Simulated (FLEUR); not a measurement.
# TiRh (P4/mmm) in FLEUR: notebook

The runs below take TiRh through single point, with PBEsol.

Everything below comes from runs of FLEUR MaX-R8.1 (later development tree). Logs are shortened: lines on timing, memory, paths and dates and some standing lists are left out, and cuts for length are marked.

## (1) The crystal as given

The structure is tetragonal, space group P4/mmm (No. 123). The conventional cell has a = 3.084 Å, b = 3.084 Å, c = 3.458 Å, α = 90.00°, β = 90.00°, γ = 90.00°. Rh (site symmetry 4/mmm) is surrounded by 8 Ti at 2.78 Å and 4 Rh at 3.08 Å. Around Ti (site symmetry 4/mmm) lie 8 Rh at 2.78 Å and 4 Ti at 3.08 Å.

## (2) Single point, PBEsol

Contents of inp.xml:

```xml
<?xml version="1.0" encoding="UTF-8" standalone="no"?>
<fleurInput fleurInputVersion="0.39">
   <comment>
      TiRh                                                                                                
   </comment>
   <calculationSetup>
      <cutoffs Kmax="4.92" Gmax="15.3" GmaxXC="15.3" numbands="0"/>
      <scfLoop itmax="60" minDistance="0.00001" maxIterBroyd="15" imix="Anderson" alpha="0.05" precondParam="0.0" spinf="2.0" sdNocoIR="T"/>
      <coreElectrons ctail="T" frcor="F" kcrel="0" coretail_lmax="0"/>
      <xcFunctional name="PBEs" relativisticCorrections="F"/>
      <magnetism jspins="1"/>
      <soc l_soc="F" theta="0.0" phi="0.0" spav="F"/>
      <expertModes spex="0" secvar="F"/>
      <geometryOptimization l_f="F" forcealpha="1.0" forcemix="BFGS" epsdisp="0.00001" epsforce="0.00001"/>
      <ldaU l_linMix="F" mixParam="0.05" spinf="1.0"/>
   </calculationSetup>
   <cell>
      <bzIntegration valenceElectrons="29.0" mode="hist" fermiSmearingEnergy="0.00183747">
         <kPointListSelection listName="default-1"/>
         <!-- k-points included here -->
         <xi:include xmlns:xi="http://www.w3.org/2001/XInclude" href="kpts.xml"> </xi:include>
      </bzIntegration>
      <!-- symmetry operations included here -->
      <xi:include xmlns:xi="http://www.w3.org/2001/XInclude" href="sym.xml"> </xi:include>
      <bulkLattice scale="1.0">
         <bravaisMatrix>
            <row-1>    5.8287713858549512     0.0000000000000000     0.0000000000000000</row-1>
            <row-2>    0.0000000000000000     5.8287713858549512     0.0000000000000000</row-2>
            <row-3>    0.0000000000000000     0.0000000000000000     6.5349344520180592</row-3>
         </bravaisMatrix>
      </bulkLattice>
   </cell>
   <atomSpecies>
      <species name="Rhodium (Rh)" element="Rh" atomicNumber="45">
         <mtSphere radius="2.34" gridPoints="869" logIncrement="0.015"/>
         <atomicCutoffs lmax="10" lnonsphr="10"/>
         <electronConfig flipSpins="F">
            <coreConfig>(1s1/2) (2s1/2) (2p1/2) (2p3/2) (3s1/2) (3p1/2) (3p3/2) (3d3/2) (3d5/2)</coreConfig>
            <valenceConfig>(4s1/2) (4p1/2) (4p3/2) (5s1/2) (4d3/2) (4d5/2)</valenceConfig>
            <stateOccupation state="(5s1/2)" spinUp="0.500000" spinDown="0.500000"/>
            <stateOccupation state="(4d3/2)" spinUp="1.600000" spinDown="1.600000"/>
            <stateOccupation state="(4d5/2)" spinUp="2.400000" spinDown="2.400000"/>
         </electronConfig>
         <energyParameters s="5" p="5" d="4" f="4"/>
         <lo type="SCLO" l="0" n="4" eDeriv="0"/>
         <lo type="SCLO" l="1" n="4" eDeriv="0"/>
         <lo type="SCLO" l="1" n="4" eDeriv="1"/>
         <lo type="SCLO" l="2" n="4" eDeriv="2"/>
         <lo type="SCLO" l="3" n="4" eDeriv="2"/>
      </species>
      <species name="Titanium (Ti)" element="Ti" atomicNumber="22">
         <mtSphere radius="1.99" gridPoints="741" logIncrement="0.016"/>
         <atomicCutoffs lmax="9" lnonsphr="9"/>
         <electronConfig flipSpins="F">
            <coreConfig>(1s1/2) (2s1/2) (2p1/2) (2p3/2)</coreConfig>
            <valenceConfig>(3s1/2) (3p1/2) (3p3/2) (4s1/2) (3d3/2) (3d5/2)</valenceConfig>
            <stateOccupation state="(3d3/2)" spinUp="0.400000" spinDown="0.400000"/>
            <stateOccupation state="(3d5/2)" spinUp="0.600000" spinDown="0.600000"/>
         </electronConfig>
         <energyParameters s="4" p="4" d="3" f="4"/>
         <lo type="SCLO" l="0" n="3" eDeriv="0"/>
         <lo type="SCLO" l="1" n="3" eDeriv="0"/>
         <lo type="SCLO" l="1" n="3" eDeriv="1"/>
         <lo type="SCLO" l="2" n="3" eDeriv="2"/>
         <lo type="SCLO" l="3" n="4" eDeriv="2"/>
      </species>
   </atomSpecies>
   <atomGroups>
      <atomGroup species="Rhodium (Rh)">
         <relPos label="                   1">.0000000000 .0000000000 .0000000000</relPos>
         <force calculate="T" relaxXYZ="TTT"/>
      </atomGroup>
      <atomGroup species="Titanium (Ti)">
         <relPos label="                   2">1.000/2.000 1.000/2.000 1.000/2.000</relPos>
         <force calculate="T" relaxXYZ="TTT"/>
      </atomGroup>
   </atomGroups>
   <output dos="F" band="F" slice="F">
      <checks vchk="F" cdinf="F"/>
      <bandDOS minEnergy="-.5*Htr" maxEnergy="0.5*Htr" sigma="0.015" storeEVData="T"/>
      <vacuumDOS vacdos="F" integ="F" star="F" nstars="0" locx1="0.0" locy1="0.0" locx2="0.0" locy2="0.0" nstm="0" tworkf="0.0"/>
      <unfoldingBand unfoldBand="F" supercellX="1" supercellY="1" supercellZ="1"/>
      <plotting iplot="0" polar="F">
         <plot TwoD="T" vec1="  1.0  0.0  0.0" vec2="  0.0  1.0  0.0" vec3="  0.0  0.0  1.0" zero="  0.0  0.0  0.0" file="plot"/>
      </plotting>
      <chargeDensitySlicing numkpt="0" minEigenval="0.0" maxEigenval="0.0" nnne="0" pallst="F"/>
      <specialOutput eonly="F"/>
      <moessbauerParams electricFieldGradient="T" isomerShift="T" coreHyperfine="T" valenceHyperfine="T"/>
      <magneticCircularDichroism mcd="F" energyLo="-10.0" energyUp="0.0"/>
   </output>
  <!-- We include the file relax.xml here to enable relaxations (see documentation) -->
  <xi:include xmlns:xi="http://www.w3.org/2001/XInclude" href="relax.xml"> <xi:fallback/> </xi:include>
</fleurInput>
```

Contents of crystal.txt:

```
TiRh
&input cartesian=F /
3.0844529850  0.0000000000  0.0000000000
0.0000000000  3.0844529850  0.0000000000
0.0000000000  0.0000000000  3.4581383868
1.8897261246
1.0 1.0 1.0

2
45 0.0000000000  0.0000000000  0.0000000000
22 0.5000000000  0.5000000000  0.5000000000

&kpt div1=9 div2=9 div3=8 gamma=T /
```

Potentials or basis: all-electron, FLAPW.

The run is started by

```bash
$ inpgen -f crystal.txt -profile fastHighL
$ # inp.xml edited to the form shown
$ fleur_MPI
```

The program printed:

```text
Welcome to FLEUR        (www.flapw.de)
      MaX-Release 8.1          (www.max-centre.eu)

 ========== k-point set info ==========
 Selected k-point list: default-1
 k-point list type: mesh
 9 x 9 x 8
 Number of k points: 75

 ------------Calculation Setup---------------------------
 Number of MPI-tasks      :            1
 Number of PE/node        :            1
 Number of OMP-threads    :            1
 Most efficient MPI parallelization for:
           1           3           5          15          25          75
 Additional eigenvalue parallelization possible
 Number of basis functions:          533
 Approximate size of matrices (H+S) per k-point:         0.004 GB
 --------------------------------------------------------
 Iteration:     1   Distance:      18.73002394 me/bohr^3
 Iteration:     2   Distance:      13.80006021 me/bohr^3
 Iteration:     3   Distance:       8.22283038 me/bohr^3
 Iteration:     4   Distance:       3.80834108 me/bohr^3
 Iteration:     5   Distance:       3.30633426 me/bohr^3
 Iteration:     6   Distance:       1.45012290 me/bohr^3
 Iteration:     7   Distance:       0.54263688 me/bohr^3
 Iteration:     8   Distance:       0.20986263 me/bohr^3
 Iteration:     9   Distance:       0.06765550 me/bohr^3
 Iteration:    10   Distance:       0.02976762 me/bohr^3
 Iteration:    11   Distance:       0.01995331 me/bohr^3
 Iteration:    12   Distance:       0.00096957 me/bohr^3
 Iteration:    13   Distance:       0.00097059 me/bohr^3
 Iteration:    14   Distance:       0.00066280 me/bohr^3
 Iteration:    15   Distance:       0.00050861 me/bohr^3
 Iteration:    16   Distance:       0.00030286 me/bohr^3
 Iteration:    17   Distance:       0.00020026 me/bohr^3
 Iteration:    18   Distance:       0.00006264 me/bohr^3
 Iteration:    19   Distance:       0.00001494 me/bohr^3
 Iteration:    20   Distance:       0.00000417 me/bohr^3

 ********************************************************************
 Run finished successfully
 Stop message:
   all done
 ********************************************************************
```

Wall time 2.7 min (1 thread of Arm Neoverse V1, shared host); peak memory 0.08 GiB.

Results:

| Item | Value |
| --- | --- |
| Free energy | -153358.7362 eV |
| Band gap on the k mesh | none (metal or under the smearing width) |
| Valence electrons inside the program's atomic spheres | Rh 15.26; Ti 9.38 (radii Rh 2.34, Ti 1.99 bohr) |

Levels at points of the mesh, in eV from the Fermi level:
| k point | band 12 | band 13 | band 14 | band 15 | band 16 | band 17 |
| --- | --- | --- | --- | --- | --- | --- |
| (0.00, 0.00, 0.00) | -2.13 | -2.13 | -1.56 | 0.31 | 1.09 | 2.22 |
| (0.00, 0.00, 0.50) | -1.99 | -1.99 | -1.20 | -1.02 | -0.47 | 0.72 |

Core levels (eV from the Fermi level):
```tsv
atom	levels
1 Rh	1s1/2 -23009.5, 2s1/2 -3332.3, 2p1/2 -3085.6, 2p3/2 -2941.1, 3s1/2 -592.3, 3p1/2 -495.7, 3p3/2 -470.9, 3d3/2 -299.8, 3d5/2 -294.8
2 Ti	1s1/2 -4857.1, 2s1/2 -531.4, 2p1/2 -442.9, 2p3/2 -437.2
```

## (3) Single point, PBEsol

This run uses another cell than the first one, of 15.70 Å³/atom, 0.955 times its volume.

inp.xml, as its differences from that of step 2:

```diff
@@ -26,5 +26,5 @@
          <bravaisMatrix>
-            <row-1>    5.8287713858549512     0.0000000000000000     0.0000000000000000</row-1>
-            <row-2>    0.0000000000000000     5.8287713858549512     0.0000000000000000</row-2>
-            <row-3>    0.0000000000000000     0.0000000000000000     6.5349344520180592</row-3>
+            <row-1>    5.7390837163531510     0.0000000000000000     0.0000000000000000</row-1>
+            <row-2>    0.0000000000000000     5.7390837163531510     0.0000000000000000</row-2>
+            <row-3>    0.0000000000000000     0.0000000000000000     6.4343810071550909</row-3>
          </bravaisMatrix>
@@ -34,3 +34,3 @@
       <species name="Rhodium (Rh)" element="Rh" atomicNumber="45">
-         <mtSphere radius="2.34" gridPoints="869" logIncrement="0.015"/>
+         <mtSphere radius="2.34" gridPoints="857" logIncrement="0.015"/>
          <atomicCutoffs lmax="10" lnonsphr="10"/>
@@ -51,3 +51,3 @@
       <species name="Titanium (Ti)" element="Ti" atomicNumber="22">
-         <mtSphere radius="1.99" gridPoints="741" logIncrement="0.016"/>
+         <mtSphere radius="1.99" gridPoints="727" logIncrement="0.016"/>
          <atomicCutoffs lmax="9" lnonsphr="9"/>
```

Contents of crystal.txt:

```
TiRh
&input cartesian=F /
3.0369923142  0.0000000000  0.0000000000
0.0000000000  3.0369923142  0.0000000000
0.0000000000  0.0000000000  3.4049277953
1.8897261246
1.0 1.0 1.0

2
45 0.0000000000  0.0000000000  0.0000000000
22 0.5000000000  0.5000000000  0.5000000000

&kpt div1=9 div2=9 div3=8 gamma=T /
```

Potentials or basis: all-electron, FLAPW.

The run is started by

```bash
$ inpgen -f crystal.txt -profile fastHighL
$ # inp.xml edited to the form shown
$ fleur_MPI
```

Run time: 2.4 min. Hardware: 1 thread of Arm Neoverse V1, shared host; peak memory 0.08 GiB.

The run converged. Its results:

```yaml
Free_energy: -153358.9004 eV
Band_gap_on_the_k_mesh: none (metal or under the smearing width)
Valence_electrons_inside_the_program's_atomic_spheres: Rh 15.31; Ti 9.41 (radii Rh 2.34, Ti 1.99 bohr)
```

Levels at points of the mesh, in eV from the Fermi level:
```tsv
k point	band 12	band 13	band 14	band 15	band 16	band 17
(0.00, 0.00, 0.00)	-2.27	-2.27	-1.65	0.32	1.16	2.37
(0.00, 0.00, 0.50)	-2.11	-2.11	-1.27	-1.12	-0.46	0.75
```

Core levels (eV from the Fermi level):
```tsv
atom	levels
1 Rh	1s1/2 -23009.6, 2s1/2 -3332.4, 2p1/2 -3085.7, 2p3/2 -2941.2, 3s1/2 -592.4, 3p1/2 -495.8, 3p3/2 -470.9, 3d3/2 -299.8, 3d5/2 -294.9
2 Ti	1s1/2 -4857.0, 2s1/2 -531.3, 2p1/2 -442.8, 2p3/2 -437.0
```

## (4) Single point, PBEsol

This run uses another cell than the first one, of 14.95 Å³/atom, 0.909 times its volume.

inp.xml, as its differences from that of step 3:

```diff
@@ -26,5 +26,5 @@
          <bravaisMatrix>
-            <row-1>    5.7390837163531510     0.0000000000000000     0.0000000000000000</row-1>
-            <row-2>    0.0000000000000000     5.7390837163531510     0.0000000000000000</row-2>
-            <row-3>    0.0000000000000000     0.0000000000000000     6.4343810071550909</row-3>
+            <row-1>    5.6465016603047999     0.0000000000000000     0.0000000000000000</row-1>
+            <row-2>    0.0000000000000000     5.6465016603047999     0.0000000000000000</row-2>
+            <row-3>    0.0000000000000000     0.0000000000000000     6.3305825174099999</row-3>
          </bravaisMatrix>
@@ -34,3 +34,3 @@
       <species name="Rhodium (Rh)" element="Rh" atomicNumber="45">
-         <mtSphere radius="2.34" gridPoints="857" logIncrement="0.015"/>
+         <mtSphere radius="2.34" gridPoints="843" logIncrement="0.015"/>
          <atomicCutoffs lmax="10" lnonsphr="10"/>
@@ -51,3 +51,3 @@
       <species name="Titanium (Ti)" element="Ti" atomicNumber="22">
-         <mtSphere radius="1.99" gridPoints="727" logIncrement="0.016"/>
+         <mtSphere radius="1.99" gridPoints="717" logIncrement="0.017"/>
          <atomicCutoffs lmax="9" lnonsphr="9"/>
```

Contents of crystal.txt:

```
TiRh
&input cartesian=F /
2.9880000000  0.0000000000  0.0000000000
0.0000000000  2.9880000000  0.0000000000
0.0000000000  0.0000000000  3.3500000000
1.8897261246
1.0 1.0 1.0

2
45 0.0000000000  0.0000000000  0.0000000000
22 0.5000000000  0.5000000000  0.5000000000

&kpt div1=9 div2=9 div3=8 gamma=T /
```

The run is started by

```bash
$ inpgen -f crystal.txt -profile fastHighL
$ # inp.xml edited to the form shown
$ fleur_MPI
```

Run time: 2.3 min. Hardware: 1 thread of Arm Neoverse V1, shared host; peak memory 0.08 GiB.

It converged, with:

* Free energy: -153359.0013 eV
* Band gap on the k mesh: none (metal or under the smearing width)
* Valence electrons inside the program's atomic spheres: Rh 15.36; Ti 9.45 (radii Rh 2.34, Ti 1.99 bohr)

Levels at points of the mesh, in eV from the Fermi level:
```tsv
k point	band 10	band 11	band 12	band 13	band 14	band 15	band 16	band 17	band 18	band 19
(0.00, 0.00, 0.00)	-5.18	-5.07	-2.42	-2.42	-1.75	0.33	1.24	2.54	2.65	2.65
(0.00, 0.00, 0.50)	-4.13	-3.85	-2.24	-2.24	-1.34	-1.24	-0.44	0.78	0.78	1.91
```

Core levels (eV from the Fermi level):
| atom | levels |
| --- | --- |
| 1 Rh | 1s1/2 -23009.7, 2s1/2 -3332.5, 2p1/2 -3085.7, 2p3/2 -2941.3, 3s1/2 -592.5, 3p1/2 -495.9, 3p3/2 -471.0, 3d3/2 -299.9, 3d5/2 -295.0 |
| 2 Ti | 1s1/2 -4856.8, 2s1/2 -531.1, 2p1/2 -442.6, 2p3/2 -436.9 |

## (5) Single point, PBEsol

This run uses another cell than the first one, of 14.21 Å³/atom, 0.864 times its volume.

inp.xml, as its differences from that of step 4:

```diff
@@ -26,5 +26,5 @@
          <bravaisMatrix>
-            <row-1>    5.6465016603047999     0.0000000000000000     0.0000000000000000</row-1>
-            <row-2>    0.0000000000000000     5.6465016603047999     0.0000000000000000</row-2>
-            <row-3>    0.0000000000000000     0.0000000000000000     6.3305825174099999</row-3>
+            <row-1>    5.5507797502231613     0.0000000000000000     0.0000000000000000</row-1>
+            <row-2>    0.0000000000000000     5.5507797502231613     0.0000000000000000</row-2>
+            <row-3>    0.0000000000000000     0.0000000000000000     6.2232637761091096</row-3>
          </bravaisMatrix>
@@ -34,3 +34,3 @@
       <species name="Rhodium (Rh)" element="Rh" atomicNumber="45">
-         <mtSphere radius="2.34" gridPoints="843" logIncrement="0.015"/>
+         <mtSphere radius="2.34" gridPoints="829" logIncrement="0.015"/>
          <atomicCutoffs lmax="10" lnonsphr="10"/>
@@ -51,3 +51,3 @@
       <species name="Titanium (Ti)" element="Ti" atomicNumber="22">
-         <mtSphere radius="1.99" gridPoints="717" logIncrement="0.017"/>
+         <mtSphere radius="1.99" gridPoints="705" logIncrement="0.017"/>
          <atomicCutoffs lmax="9" lnonsphr="9"/>
```

Contents of crystal.txt:

```
TiRh
&input cartesian=F /
2.9373461466  0.0000000000  0.0000000000
0.0000000000  2.9373461466  0.0000000000
0.0000000000  0.0000000000  3.2932093678
1.8897261246
1.0 1.0 1.0

2
45 0.0000000000  0.0000000000  0.0000000000
22 0.5000000000  0.5000000000  0.5000000000

&kpt div1=9 div2=9 div3=8 gamma=T /
```

Potentials or basis: all-electron, FLAPW.

The run is started by

```bash
$ inpgen -f crystal.txt -profile fastHighL
$ # inp.xml edited to the form shown
$ fleur_MPI
```

The program printed:

```text
Welcome to FLEUR        (www.flapw.de)
      MaX-Release 8.1          (www.max-centre.eu)

 ========== k-point set info ==========
 Selected k-point list: default-1
 k-point list type: mesh
 9 x 9 x 8
 Number of k points: 75

 ------------Calculation Setup---------------------------
 Number of MPI-tasks      :            1
 Number of PE/node        :            1
 Number of OMP-threads    :            1
 Most efficient MPI parallelization for:
           1           3           5          15          25          75
 Additional eigenvalue parallelization possible
 Number of basis functions:          472
 Approximate size of matrices (H+S) per k-point:         0.003 GB
 --------------------------------------------------------
 Iteration:     1   Distance:      21.98336881 me/bohr^3
 Iteration:     2   Distance:      15.70183308 me/bohr^3
 Iteration:     3   Distance:       8.89075598 me/bohr^3
 Iteration:     4   Distance:       5.02557899 me/bohr^3
 Iteration:     5   Distance:       3.51975956 me/bohr^3
 Iteration:     6   Distance:       1.17259631 me/bohr^3
 Iteration:     7   Distance:       0.56989009 me/bohr^3
 Iteration:     8   Distance:       0.32227973 me/bohr^3
 Iteration:     9   Distance:       0.17842571 me/bohr^3
 Iteration:    10   Distance:       0.02708174 me/bohr^3
 Iteration:    11   Distance:       0.01831417 me/bohr^3
 Iteration:    12   Distance:       0.00525047 me/bohr^3
 Iteration:    13   Distance:       0.00229395 me/bohr^3
 Iteration:    14   Distance:       0.00030352 me/bohr^3
 Iteration:    15   Distance:       0.00013490 me/bohr^3
 Iteration:    16   Distance:       0.00009929 me/bohr^3
 Iteration:    17   Distance:       0.00006346 me/bohr^3
 Iteration:    18   Distance:       0.00001763 me/bohr^3
 Iteration:    19   Distance:       0.00000343 me/bohr^3

 ********************************************************************
 Run finished successfully
 Stop message:
   all done
 ********************************************************************
```

out.xml (last iteration):

```text
<iteration numberForCurrentRun="   19" overallNumber="   19">
         <energyParameters units="Htr">
            <atomicEP atomType="1" spin="1" branch="5s" branchLowest="-2.34" branchHighest="2.37" value="0.3421682678"/>
            <atomicEP atomType="1" spin="1" branch="5p" branchLowest="-1.13" branchHighest="3.10" value="0.4680950767"/>
            <atomicEP atomType="1" spin="1" branch="4d" branchLowest="-10.38" branchHighest="0.71" value="0.4165123427"/>
            <atomicEP atomType="1" spin="1" branch="4f" branchLowest="-9.99" branchHighest="2.62" value="0.7564765303"/>
[... 115 lines left out ...]
            </atomTypeDependentContributions>
            <tkbTimesEntropy value="0.0007285844"/>
            <freeEnergy value="-5635.8399631611"/>
            <extrapolationTo0K value="-5635.8395988688"/>
         </totalEnergy>
         <densityConvergence units="me/bohr^3">
            <chargeDensity spin="1" distance="0.0000034335"/>
         </densityConvergence>
      </iteration>
```

Run time: 2 min. Hardware: 1 thread of Arm Neoverse V1, shared host; peak memory 0.08 GiB.

What came out:

- Free energy: -153359.0181 eV
- Band gap on the k mesh: none (metal or under the smearing width)
- Valence electrons inside the program's atomic spheres: Rh 15.43; Ti 9.49 (radii Rh 2.34, Ti 1.99 bohr)

Core levels (eV from the Fermi level):
```tsv
atom	levels
1 Rh	1s1/2 -23009.7, 2s1/2 -3332.6, 2p1/2 -3085.8, 2p3/2 -2941.3, 3s1/2 -592.6, 3p1/2 -496.0, 3p3/2 -471.1, 3d3/2 -300.0, 3d5/2 -295.1
2 Ti	1s1/2 -4856.7, 2s1/2 -531.0, 2p1/2 -442.5, 2p3/2 -436.7
```

(Part 1 of 2 ends here.)
